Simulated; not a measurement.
**Rb2Sb4S7: Coordination and ⁸⁷Rb quadrupole coupling**

Cell: a Materials Project structure (computed, not necessarily an observed phase), taken as it stands.

Space group P-1 (No. 2); a = 7.8023, b = 9.6321, c = 11.5363 Å, α = 80.28°, β = 85.44°, γ = 77.11°.

| site | Wyckoff | site symmetry | x | y | z |
| --- | --- | --- | --- | --- | --- |
| Rb1 | 2i | 1 | 0.7333 | 0.3307 | 0.8879 |
| Rb2 | 2i | 1 | 0.5768 | 0.7342 | 0.4410 |
| Sb5 | 2i | 1 | 0.9721 | 0.9444 | 0.6590 |
| Sb6 | 2i | 1 | 0.8373 | 0.4357 | 0.1845 |
| Sb7 | 2i | 1 | 0.2709 | 0.1375 | 0.9528 |
| Sb8 | 2i | 1 | 0.4981 | 0.1878 | 0.2312 |
| S13 | 2i | 1 | 0.2003 | 0.8723 | 0.8451 |
| S14 | 2i | 1 | 0.3567 | 0.3283 | 0.0490 |
| S15 | 2i | 1 | 0.5506 | 0.4341 | 0.2866 |
| S16 | 2i | 1 | 0.7782 | 0.0120 | 0.4708 |
| S17 | 2i | 1 | 0.9778 | 0.6881 | 0.6483 |
| S19 | 2i | 1 | 0.5477 | 0.0672 | 0.8432 |
| S22 | 2i | 1 | 0.1351 | 0.3240 | 0.7774 |

One atom of each set is listed.

Computed with an electronic-structure code: DFT, PBE, plane waves and PAW, scalar-relativistic, 420 eV cutoff, Γ-centred 4×3×3 k-points, Fermi–Dirac smearing 0.02 eV.

Q(⁸⁷Rb) = 133.5 mb.

(1) Order the Rb environments from the weakest to the strongest quadrupole coupling.
A. Rb2: 7 S at 3.28–3.99 Å; also 1 Sb at 3.95 Å
B. Rb1: 6 S at 3.28–3.39 Å

Answers

(1) B (10.5 MHz, η = 0.81), A (12.5 MHz, η = 0.40).

At Rb2 V_zz points along its shortest bond, to S (within 8°). Like point charges on the first shell alone (each adding as 1/d³) would give the same order.

The largest force is 0.3 eV/Å, so the atoms aren't at the calculated equilibrium and relaxing them would move these values. Without spin–orbit coupling (the program notes it for Rb) the gradients can shift by some per cent, and by up to a factor of two, as the program warns.

Cost: the run behind this (26 atoms in its input) took 4.6 min of wall time on one thread of Arm Neoverse V1, with a peak memory of 2 GiB. The command was `dft run input.yaml --threads 1 --pin off --max-ram 3072MiB --backend cpu --events-out ev --progress --plain --runs-dir out`. The host was shared, and the program was a development build.
